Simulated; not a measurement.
# BiTe: one cell under several functionals

Aim: hold the geometry of BiTe and change the functional (LDA, PBEsol, r²SCAN), with LAPW and PAW, to see how pressure and electronic structure move. Some runs scale the volume too.

Method: DFT, scalar-relativistic, functionals as named in each step.

## (1) The starting structure

Symmetry: Fm-3m, No. 225, cubic system. Conventional cell: a = 6.470 Å, b = 6.470 Å, c = 6.470 Å, α = 90.00°, β = 90.00°, γ = 90.00°. Bi (site symmetry m-3m) has 6 Te at 3.23 Å as nearest neighbours. Around Te (site symmetry m-3m) lie 6 Bi at 3.23 Å.

As a file:

```cif
data_structure
_symmetry_space_group_name_H-M 'P 1'
_symmetry_Int_Tables_number 1
_cell_length_a 4.5750
_cell_length_b 4.5750
_cell_length_c 4.5750
_cell_angle_alpha 60.000
_cell_angle_beta 60.000
_cell_angle_gamma 60.000
_cell_volume 67.71
loop_
_atom_site_label
_atom_site_type_symbol
_atom_site_fract_x
_atom_site_fract_y
_atom_site_fract_z
_atom_site_occupancy
Bi1 Bi 0.00000 0.00000 0.00000 1
Te1 Te 0.50000 0.50000 0.50000 1
```

Atoms are numbered in the order of the input: Bi1, Te2.

## (2) LDA, LAPW

Contents of input.yaml:

```yaml
crystal:
  lattice:
    - [0.0, 3.235, 3.235]
    - [3.235, 0.0, 3.235]
    - [3.235, 3.235, 0.0]
  atoms:
    - { symbol: Bi, position: [0.0, 0.0, 0.0] }
    - { symbol: Te, position: [0.5, 0.5, 0.5] }
kpoints:
  mp_grid: { grid: [10, 10, 10] }
  band_path:
    path:
      - [0.0, 0.0, 0.0]
      - [0.5, 0.0, 0.5]
      - [0.625, 0.25, 0.625]
      - [0.375, 0.375, 0.75]
      - [0.0, 0.0, 0.0]
      - [0.5, 0.5, 0.5]
      - [0.5, 0.25, 0.75]
      - [0.5, 0.0, 0.5]
    npoints: 5
scf:
  occupations: { method: fermi_dirac, width: 0.03 }
hamiltonian:
  xc: lda
  pseudopotentials: { kind: all_electron, lapw: { basis_error: 0.00025 } }
output:
  forces: true
  stress: true
  eigenvalues: true
```

Log (excerpt; [...] marks lines left out):

```text
LAPW: plane waves up to 7.381 Å⁻¹, error target 2.5e-4 eV per atom; small_component_spin mean_spin; Te in spheres of 1.589 Å, 24 of its electrons in bands, Dirac shells []; Bi in spheres of 1.646 Å, 37 of its electrons in bands, Dirac shells []
[...]
Pseudopotentials: kind: all_electron
Pseudopotential: Bi, LAPW, valence charge 37, Koelling and Harmon's equation, gaussian nucleus
Pseudopotential: Te, LAPW, valence charge 24, Koelling and Harmon's equation, gaussian nucleus
Functional definition: SPW92
[...]
Crystal: 2 atoms, lattice volume = 67.710 Å³
Basis set: ecut = 207.5413139750765 eV, 459 PW (Γ), exchange–correlation at level 2
Bands: 37, of which v1, the nominal top of the filled ones, is band 31 counted from 1 (30 counted from 0)
Symmetry: 48 space group operations
Space group: Fm-3m (ITA 225), of the structure as read, at distance tolerance 4.1e-5 Å
k-points: 47 of 1000
[...]
SCF iter   1: F=—  HF=-770127.444961 eV  |F-HF|=—  |Δ(HF+E_count)|=         —  Δρ=9.36e-3  dr2=1.10e-1  ethr=1.81e-4  ⟨swp⟩=2.9  Hψ=11029  notcnv=0
[...]
SCF iter   7: F=-770127.410118 eV  HF=-770127.410118 eV  |F-HF|=1.07e-8  |Δ(HF+E_count)|=   9.01e-8  Δρ=5.60e-6  dr2=2.17e-8  ethr=3.26e-10  ⟨swp⟩=2.0  Hψ=5108  notcnv=0
[...]
NSCF: frozen V_eff on 36 k-points
SCF converged after 7 iterations
Free energy (F): -770127.410118 eV
[...]
E sigma→0 (E₀):  -770127.407730 eV
Entropy (-TS):   -0.004776 eV (-2.388 meV/atom)
Fermi energy:    12.348132 eV
[...]
--- Forces (eV/Å), atoms counted from 1 ---
  atom   1  Bi     0.00000000    -0.00000000    -0.00000000
  atom   2  Te    -0.00000000     0.00000000     0.00000000
[...]
--- Stress (GPa, compression-positive) ---
       -2.763680       0.000000      -0.000000
        0.000000      -2.763680      -0.000000
       -0.000000      -0.000000      -2.763680
  P = ⅓ Tr σ = -2.7637 GPa (-27.637 kbar)
--- Band table (eV; the first three rows and the last of 47) ---
[...]
```

Wall time 23 s (1 thread, shared host).

In short: pressure -2.76 GPa; no gap.

## (3) LDA, PAW

input.yaml: that of step 2 with these lines changed.

```diff
@@ -25,3 +25,3 @@
   xc: lda
-  pseudopotentials: { kind: all_electron, lapw: { basis_error: 0.00025 } }
+  pseudopotentials: { kind: paw }
 output:
@@ -30 +30,2 @@
   eigenvalues: true
+  efg: { contact_densities: true }
```

Log (excerpt; [...] marks lines left out):

```text
Te, Bi: output.efg is read without spin–orbit coupling, which moves field gradients at and beside such atoms by some per cent and up to a factor of two; PAW files take it under magnetization.noncollinear and magnetization.spin_orbit
[...]
Pseudopotentials: kind: paw
Pseudopotential: Bi, paw, valence charge 15, recommended cutoff 420 eV (normal)
Pseudopotential: Te, paw, valence charge 16, recommended cutoff 420 eV (normal)
Functional definition: SPW92
[...]
Crystal: 2 atoms, lattice volume = 67.710 Å³
Basis set: ecut = 420 eV, 1363 PW (Γ)
Bands: 20, of which v1, the nominal top of the filled ones, is band 16 counted from 1 (15 counted from 0)
Symmetry: 48 space group operations
Space group: Fm-3m (ITA 225), of the structure as read, at distance tolerance 4.1e-5 Å
k-points: 47 of 1000
[...]
  atom   2  Te     0.00000000    -0.00000000     0.00000000
[...]
--- Stress (GPa, compression-positive) ---
       -2.784165      -0.000000      -0.000000
        0.000000      -2.784165       0.000000
        0.000000       0.000000      -2.784165
  P = ⅓ Tr σ = -2.7842 GPa (-27.842 kbar)
--- PAW observables at the nuclei: V_zz in 10²¹ V/m², potentials from the cell's mean, atoms counted from 1 ---
  atom   1  Bi V_zz =    +0.000000   η = 0.0000   by run symmetry: forbidden
            electrostatic potential = -17829.629393 V   contact ρ = 17837644.643037 e/Å³
  atom   2  Te V_zz =    -0.000000   η = 0.0000   by run symmetry: forbidden
            electrostatic potential = -8648.822712 V   contact ρ = 1462997.698910 e/Å³
--- Band table (eV; the first three rows and the last of 47) ---
  k-point 0: bands = ["-27.6612", "-27.6612", "-27.6584", "-27.6584", "-27.6584", "-13.5367", "-13.5367", "-13.5293", "-13.5293", "-13.5293", "-4.0828", "1.2345", "6.9593", "6.9593", "6.9593", "11.5962", "11.5962", "11.5962", "14.2208", "14.2208"]
[...]
```

Run time: 6.5 s. Hardware: 1 thread, shared host.

Result: pressure -2.78 GPa; no gap.

## (4) LDA, LAPW, volume × 0.96

Contents of input.yaml:

```yaml
crystal:
  lattice:
    - [0.0, 3.1912784242, 3.1912784242]
    - [3.1912784242, 0.0, 3.1912784242]
    - [3.1912784242, 3.1912784242, 0.0]
  atoms:
    - { symbol: Bi, position: [0.0, 0.0, 0.0] }
    - { symbol: Te, position: [0.5, 0.5, 0.5] }
kpoints:
  mp_grid: { grid: [10, 10, 10] }
scf:
  occupations: { method: fermi_dirac, width: 0.03 }
hamiltonian:
  xc: lda
  pseudopotentials: { kind: all_electron, lapw: { basis_error: 0.00025 } }
output:
  forces: true
  stress: true
  eigenvalues: true
```

Log (excerpt; [...] marks lines left out):

```text
LAPW: plane waves up to 7.514 Å⁻¹, error target 2.5e-4 eV per atom; small_component_spin mean_spin; Te in spheres of 1.568 Å, 24 of its electrons in bands, Dirac shells []; Bi in spheres of 1.623 Å, 37 of its electrons in bands, Dirac shells []
[...]
Pseudopotentials: kind: all_electron
Pseudopotential: Bi, LAPW, valence charge 37, Koelling and Harmon's equation, gaussian nucleus
Pseudopotential: Te, LAPW, valence charge 24, Koelling and Harmon's equation, gaussian nucleus
Functional definition: SPW92
[...]
Crystal: 2 atoms, lattice volume = 65.002 Å³
Basis set: ecut = 215.09391526121516 eV, 459 PW (Γ), exchange–correlation at level 2
Bands: 37, of which v1, the nominal top of the filled ones, is band 31 counted from 1 (30 counted from 0)
Symmetry: 48 space group operations
Space group: Fm-3m (ITA 225), of the structure as read, at distance tolerance 4.0e-5 Å
k-points: 47 of 1000
[...]
SCF iter   1: F=—  HF=-770127.469902 eV  |F-HF|=—  |Δ(HF+E_count)|=         —  Δρ=9.32e-3  dr2=9.62e-2  ethr=1.58e-4  ⟨swp⟩=3.0  Hψ=11069  notcnv=0
[...]
SCF iter   7: F=-770127.440719 eV  HF=-770127.440719 eV  |F-HF|=1.16e-8  |Δ(HF+E_count)|=   8.93e-8  Δρ=5.52e-6  dr2=2.45e-8  ethr=3.91e-10  ⟨swp⟩=2.0  Hψ=5109  notcnv=0
[...]
SCF converged after 7 iterations
Free energy (F): -770127.440719 eV
[...]
E sigma→0 (E₀):  -770127.438073 eV
Entropy (-TS):   -0.005291 eV (-2.645 meV/atom)
Fermi energy:    13.105945 eV
[...]
--- Forces (eV/Å), atoms counted from 1 ---
  atom   1  Bi     0.00000000    -0.00000000     0.00000000
  atom   2  Te    -0.00000000     0.00000000    -0.00000000
[...]
--- Stress (GPa, compression-positive) ---
       -0.780493      -0.000000      -0.000000
       -0.000000      -0.780493       0.000000
       -0.000000       0.000000      -0.780493
  P = ⅓ Tr σ = -0.7805 GPa (-7.805 kbar)
--- Band table (eV; the first three rows and the last of 47) ---
[...]
```

Wall time 18 s (1 thread, shared host).

Result: pressure -0.78 GPa; no gap.

## (5) LDA, PAW, volume × 0.96

input.yaml: that of step 4 with these lines changed.

```diff
@@ -14,3 +14,3 @@
   xc: lda
-  pseudopotentials: { kind: all_electron, lapw: { basis_error: 0.00025 } }
+  pseudopotentials: { kind: paw }
 output:
@@ -19 +19,2 @@
   eigenvalues: true
+  efg: { contact_densities: true }
```

Log (excerpt; [...] marks lines left out):

```text
Te, Bi: output.efg is read without spin–orbit coupling, which moves field gradients at and beside such atoms by some per cent and up to a factor of two; PAW files take it under magnetization.noncollinear and magnetization.spin_orbit
[...]
Pseudopotentials: kind: paw
Pseudopotential: Bi, paw, valence charge 15, recommended cutoff 420 eV (normal)
Pseudopotential: Te, paw, valence charge 16, recommended cutoff 420 eV (normal)
Functional definition: SPW92
[...]
Crystal: 2 atoms, lattice volume = 65.002 Å³
Basis set: ecut = 420 eV, 1243 PW (Γ)
Bands: 20, of which v1, the nominal top of the filled ones, is band 16 counted from 1 (15 counted from 0)
Symmetry: 48 space group operations
Space group: Fm-3m (ITA 225), of the structure as read, at distance tolerance 4.0e-5 Å
k-points: 47 of 1000
[...]
  atom   2  Te     0.00000000    -0.00000000     0.00000000
[...]
--- Stress (GPa, compression-positive) ---
       -0.803486      -0.000000      -0.000000
        0.000000      -0.803486      -0.000000
       -0.000000       0.000000      -0.803486
  P = ⅓ Tr σ = -0.8035 GPa (-8.035 kbar)
--- PAW observables at the nuclei: V_zz in 10²¹ V/m², potentials from the cell's mean, atoms counted from 1 ---
  atom   1  Bi V_zz =    +0.000000   η = 0.0000   by run symmetry: forbidden
            electrostatic potential = -17830.399353 V   contact ρ = 17837641.890122 e/Å³
  atom   2  Te V_zz =    -0.000000   η = 0.0000   by run symmetry: forbidden
            electrostatic potential = -8649.528768 V   contact ρ = 1462997.633559 e/Å³
--- Band table (eV; the first three rows and the last of 47) ---
  k-point 0: bands = ["-27.1016", "-27.1016", "-27.0978", "-27.0978", "-27.0978", "-12.9234", "-12.9234", "-12.9136", "-12.9136", "-12.9136", "-3.7377", "2.0219", "7.4837", "7.4837", "7.4837", "12.3180", "12.3180", "12.3180", "14.7958", "14.7958"]
[...]
```

Run time: 5 s. Hardware: 1 thread, shared host.

In short: pressure -0.80 GPa; no gap.

## (6) PBEsol, LAPW

Contents of input.yaml:

```yaml
crystal:
  lattice:
    - [0.0, 3.235, 3.235]
    - [3.235, 0.0, 3.235]
    - [3.235, 3.235, 0.0]
  atoms:
    - { symbol: Bi, position: [0.0, 0.0, 0.0] }
    - { symbol: Te, position: [0.5, 0.5, 0.5] }
kpoints:
  mp_grid: { grid: [10, 10, 10] }
  band_path:
    path:
      - [0.0, 0.0, 0.0]
      - [0.5, 0.0, 0.5]
      - [0.625, 0.25, 0.625]
      - [0.375, 0.375, 0.75]
      - [0.0, 0.0, 0.0]
      - [0.5, 0.5, 0.5]
      - [0.5, 0.25, 0.75]
      - [0.5, 0.0, 0.5]
    npoints: 5
scf:
  occupations: { method: fermi_dirac, width: 0.03 }
hamiltonian:
  xc: pbesol
  pseudopotentials: { kind: all_electron, lapw: { basis_error: 0.00025 } }
output:
  forces: true
  stress: true
  eigenvalues: true
```

Log (excerpt; [...] marks lines left out):

```text
LAPW: plane waves up to 7.377 Å⁻¹, error target 2.5e-4 eV per atom; small_component_spin mean_spin; Te in spheres of 1.589 Å, 24 of its electrons in bands, Dirac shells []; Bi in spheres of 1.646 Å, 37 of its electrons in bands, Dirac shells []
[...]
Pseudopotentials: kind: all_electron
Pseudopotential: Bi, LAPW, valence charge 37, Koelling and Harmon's equation, gaussian nucleus
Pseudopotential: Te, LAPW, valence charge 24, Koelling and Harmon's equation, gaussian nucleus
Functional definition: PBEsol
[...]
Crystal: 2 atoms, lattice volume = 67.710 Å³
Basis set: ecut = 207.36448899950884 eV, 459 PW (Γ), exchange–correlation at level 2
Bands: 37, of which v1, the nominal top of the filled ones, is band 31 counted from 1 (30 counted from 0)
Symmetry: 48 space group operations
Space group: Fm-3m (ITA 225), of the structure as read, at distance tolerance 4.1e-5 Å
k-points: 47 of 1000
[...]
SCF iter   1: F=—  HF=-770357.585004 eV  |F-HF|=—  |Δ(HF+E_count)|=         —  Δρ=9.33e-3  dr2=1.08e-1  ethr=1.77e-4  ⟨swp⟩=2.9  Hψ=11031  notcnv=0
[...]
SCF iter   7: F=-770357.555165 eV  HF=-770357.555165 eV  |F-HF|=7.22e-9  |Δ(HF+E_count)|=   3.46e-8  Δρ=7.32e-6  dr2=3.74e-8  ethr=5.12e-10  ⟨swp⟩=2.0  Hψ=5109  notcnv=0
[...]
NSCF: frozen V_eff on 36 k-points
SCF converged after 7 iterations
Free energy (F): -770357.555165 eV
[...]
E sigma→0 (E₀):  -770357.552703 eV
Entropy (-TS):   -0.004922 eV (-2.461 meV/atom)
Fermi energy:    12.536398 eV
[...]
--- Forces (eV/Å), atoms counted from 1 ---
  atom   1  Bi     0.00000000    -0.00000000     0.00000000
  atom   2  Te    -0.00000000    -0.00000000    -0.00000000
[...]
--- Stress (GPa, compression-positive) ---
       -1.654586      -0.000000      -0.000000
       -0.000000      -1.654586      -0.000000
       -0.000000      -0.000000      -1.654586
  P = ⅓ Tr σ = -1.6546 GPa (-16.546 kbar)
--- Band table (eV; the first three rows and the last of 47) ---
[...]
```

Wall time 21 s (1 thread, shared host).

This run gives: pressure -1.65 GPa; no gap.

(Part 1 of 2 ends here.)
